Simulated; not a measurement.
SiC (Moissanite 3C):

```
Si C
1.0
     0.00000    2.17900    2.17900
     2.17900    0.00000    2.17900
     2.17900    2.17900    0.00000
Si C
1 1
Direct
  0.00000 0.00000 0.00000
  0.75000 0.75000 0.75000
```

```yaml
Program: an electronic-structure code
Task: relaxation of cell and atoms
Functional: BLYP
Potentials_or_basis: built-in PAW
Cutoff: "420 eV (not typed: the program's choice for these potentials)"
k_mesh: 10 × 10 × 10
Occupations: fermi-dirac, width 0.05 eV
Spin: no spin polarisation
```

At the start: volume 10.35 Å³/atom.

**Question.** How do energy, volume and symmetry change on relaxing?

**Answer.** It ends after 7 steps and the volume is 10.73 Å³/atom (+3.7 %); space group F-43m (No. 216, to 0.05 Å).

The path:
```tsv
step	energy change (eV)	largest force (eV/Å)	volume (Å³)
1	0.0000	0.0000	20.69
2	-0.0130	0.0000	21.08
3	-0.0164	0.0000	21.43
4	-0.0163	0.0000	21.45
5	-0.0183	0.0000	21.45
6	-0.0183	0.0000	21.47
7	-0.0183	0.0000	21.47
```

Final structure:
```
Si C
1.0
     0.00000    2.20587    2.20587
     2.20587    0.00000    2.20587
     2.20587    2.20587    0.00000
Si C
1 1
Direct
  0.00000 0.00000 0.00000
  0.75000 0.75000 0.75000
```

Caveat: the plane-wave basis is chosen anew once the cell has moved, so the energies of steps on either side of that aren't comparable; the pressure holds a Pulay correction of +0.4 GPa for the finite cutoff; the PAW data sets come from PBE, with cores solved anew for the run's functional, which leaves a small shift of forces and pressure.

Run time: the BLYP cell relaxation behind this (2 atoms in its input) needed 5.6 s (wall time) on 2 threads of Arm Neoverse V1, with a peak memory of 0.28 GiB. Command: `dft run input.yaml --threads 2 --pin off --max-ram 5632MiB --backend cpu --events-out ev --progress --plain --runs-dir out`. The host was shared, and the program was a development build.
